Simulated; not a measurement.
LiBi3Br2O4: field gradients at two levels of theory

Cell: a computed structure from the Materials Project (it need not be an observed phase), taken as it stands.

Space group Cmcm (No. 63); a = 5.5565, b = 12.9505, c = 11.0773 Å.

| site | Wyckoff | site symmetry | x | y | z |
| --- | --- | --- | --- | --- | --- |
| Li | 4c | m2m | 0.5000 | 0.2868 | 0.2500 |
| Bi3 | 4c | m2m | 0.5000 | 0.6518 | 0.2500 |
| Bi4 | 8f | m.. | 0.5000 | 0.1614 | 0.5057 |
| Br9 | 4c | m2m | 0.5000 | 0.0095 | 0.2500 |
| Br10 | 4a | 2/m.. | 0.0000 | 0.0000 | 0.5000 |
| O | 16h | 1 | 0.2464 | 0.2429 | 0.3765 |

One atom of each set is listed; the run and its k-mesh use a cell of 20 atoms with edges of 7.05, 7.05, 11.08 Å.

First run. Method: Kohn–Sham DFT, PBE, plane waves and PAW, scalar-relativistic, 420 eV cutoff, Γ-centred 4×4×2 k-points, Fermi–Dirac smearing 0.02 eV.

| site | V_zz (10²¹ V/m²) | η |
| --- | --- | --- |
| Li | 0.34 | 0.01 |
| Bi3 | -13.58 | 0.40 |
| Bi4 | -22.2 | 0.27 |
| Br9 | -3.47 | 0.37 |
| Br10 | -7.75 | 0.39 |
| O | -5.69 | 0.18 |

Second run. The same atoms and settings, except that the functional is r2SCAN and the cutoff is 500 eV.

Problem. Given the first result, estimate the second.

Solution. 

| site | V_zz | η | change of V_zz |
| --- | --- | --- | --- |
| Li | 0.33 | 0.01 | -0.01 |
| Bi3 | -16.13 | 0.34 | -2.55 |
| Bi4 | -25.1 | 0.23 | -2.86 |
| Br9 | -3.29 | 0.81 | +0.18 |
| Br10 | -6.54 | 0.57 | +1.21 |
| O | -5.77 | 0.18 | -0.08 |

The largest change of V_zz is on Bi4, from -22.2 to -25.1. In per cent, |V_zz| changes by +13 to +19 on Bi, -16 to -5 on Br, +1 on O (all sites that start above 0.5). Where |V_zz| stays above 0.1, η moves most on Br9, from 0.37 to 0.81.

Spin–orbit coupling is left out, which by the program's warning shifts gradients at and beside heavy atoms such as Bi by some per cent, and by up to a factor of two. With these PAW files V_zz is typically within 2 to 3 % of all-electron values, but misses above 10 % occur on Li.
For the second run: The largest force is 0.5 eV/Å, so the atoms aren't at the calculated equilibrium and relaxing them would move these values.

Cost: of two timed runs behind this (inputs of 20 atoms), the shorter needed 35 s of wall time and the longer 73 s, on one thread of Intel Xeon Platinum 8488C (Sapphire Rapids). Launch command: `dft run input.yaml --threads 1 --pin off --max-ram 2560MiB --backend cpu --events-out ev --progress --plain --runs-dir out`. The hosts were shared, and the program was a development build.
